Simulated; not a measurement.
CrB: enthalpy against pressure

CrB, Cmcm, a = 2.925 Å, b = 7.837 Å, c = 2.914 Å. The structure is a COD entry; whether it is the stable form wasn't checked. The program: PBE, PAW, 420 eV, Γ-centred 16×16×14 mesh on 4 atoms, Gaussian smearing 0.10 eV; no spin polarisation. Cell and atoms are relaxed at each pressure, and no other structure is tried, so the rows at high pressure may lie past a change of phase. y is the enthalpy over the state at zero pressure; there V0 = 8.349 Å³/atom. The pressures are the targets, met within 0.02 GPa.

| P (GPa) | y (eV/atom) |
| --- | --- |
| -3.0 | -0.1571 |
| 0.0 | 0.0000 |
| 3.0 | 0.1555 |
| 8.0 | 0.4115 |
| 15.0 | ? |
| 30.0 | 1.4957 |
| 60.0 | 2.8865 |

Q: Fit y = c1 P + c2 P² + c3 P³ to the other rows, say what c1 and c2 mean, and predict the missing value.

A: Least squares on the rows shown. y = 0.052086 P − 8.2330×10⁻⁵ P² + 2.6737×10⁻⁷ P³. Since dH/dP = V, c1 is V0: 0.052086 eV/GPa × 160.2 = 8.344 Å³ against 8.349; c2 = −V0/(2B0) gives B0 = 316 GPa, where a Birch–Murnaghan fit to the volumes of the same runs (not shown) gives 298 GPa: a cubic over this range folds the higher terms into c2. At P = 15.0 the fit asked for gives 0.7637 eV/atom. The run gave 0.7635 eV/atom, so the fit is 0.0002 eV/atom too high, a small miss on the scale of the series.

Spin polarisation was left out, and a magnetic state may lie lower. The mesh isn't the same in all rows (16×16×14, 16×16×16).

Run times: 7 of the runs behind this (inputs of 4 atoms) took 34 to 99 s of wall time each (median 41 s), on one thread of AMD EPYC 9R45 (Zen 5) or Intel Xeon Platinum 8259CL (Skylake/Cascade Lake). For example: PBE cell relaxation, 99 s. Launch command: `dft run input.yaml --threads 1 --pin off --max-ram 2560MiB --backend cpu --events-out ev --progress --plain --runs-dir out`. The hosts were shared, so the times are rough. The program was a development build.
